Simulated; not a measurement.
**B₄C (R-3m): the band gap by level of theory**

All numbers come from a PAW code. The values are computed, spin-unpolarised, and not measurements.

B₄C (R-3m) from a database structure, relaxed with r2SCAN. The symmetry is R-3m (No. 166, trigonal); a = 5.633 Å, c = 12.075 Å in the conventional setting, 7.37 Å³ an atom. B has 1 C at 1.66 Å and 5 B at 1.75–1.79 Å; B has 6 B at 1.71–1.82 Å; C has 1 C at 1.33 Å and 3 B at 1.66 Å; C has 2 C at 1.33 Å.

```xyz
15
Lattice="2.8163 1.6260 4.0251 -2.8163 1.6260 4.0251 0.0000 -3.2519 4.0251" Properties=species:S:1:pos:R:3 pbc="T T T"
B    -1.4024   -0.8097    7.7336
B     0.0000    1.6193    7.7336
B     1.4024   -0.8097    7.7336
B     1.4024    0.8097    4.3419
B     0.0000   -1.6193    4.3419
B    -1.4024    0.8097    4.3419
B    -0.9120   -0.5265   10.7004
B     0.0000    1.0530   10.7004
B     0.9120   -0.5265   10.7004
B     0.9120    0.5265    1.3751
B     0.0000   -1.0530    1.3751
B    -0.9120    0.5265    1.3751
C     0.0000    0.0000    7.3631
C     0.0000    0.0000    4.7123
C     0.0000    0.0000    6.0377
```

Relaxed lattice by functional, symmetry kept:

| functional | k mesh | a (Å) | c (Å) | volume (Å³/atom) |
| --- | --- | --- | --- | --- |
| PBE | 6×6×6 | 5.642 | 12.111 | 7.42 |
| r2SCAN | 6×6×6 | 5.633 | 12.075 | 7.37 |

Band edges at fixed r2SCAN geometry:

| level | k mesh | gap (eV) | kind | edges | least direct gap (eV) |
| --- | --- | --- | --- | --- | --- |
| r2SCAN | 6×6×6 | 1.78 | indirect | (-0.013, -0.013, 0.323) → (-0.109, -0.109, 0.432) | 1.83 |
| HSE06 | 4×4×4 | 2.52 | indirect | (-0.013, -0.013, 0.323) → (-0.109, -0.109, 0.432) | 2.55 |
| PBE0 | 4×4×4 | 3.24 | indirect | (-0.013, -0.013, 0.323) → (-0.109, -0.109, 0.432) | 3.27 |

Wave cutoffs: 420 eV, 500 eV (r2SCAN).
Points off the special ones are mesh points or PBE's searched band edges, reused at the other levels. PBE's own run along the path (1.57 eV) came before the search for the edges and missed one, so it isn't listed.

The HSE06 gap is indirect, 2.52 eV (k = (-0.013, -0.013, 0.323) to k = (-0.109, -0.109, 0.432)), below the direct gap of 2.55 eV at L.

Direct and least gap lie within 0.04 eV at some levels, so the kind of gap isn't settled.

r2SCAN (ground state on 6×6×6): ε∞: 7.30 along x and y, 8.91 along z. Born charges, averaged over directions: B -0.07 to +0.29, C -2.10 to +2.89 e. The program notes that the ground state's band table doesn't vouch for all the bands that the response reads.

Coordinates of k points refer to the reciprocal vectors of the primitive cell of the runs.

The meshes of the hybrids are coarse, so their gaps aren't converged to the digits shown.

Cost: 7 timed runs behind this (inputs of 15 atoms) took 13 to 65 s of wall time each (median 21 s), on one NVIDIA H100 GPU, with 2 threads of AMD EPYC 7R13 (Zen 3). Of these: PBE band structure, 13 s; PBE relaxation, 15 s; r2SCAN single point, 16 s; r2SCAN relaxation, 21 s; PBE0 single point, 57 s; HSE06 single point, 57 s. Each time covers all that its run computed. The hosts were shared, and the program was a development build.
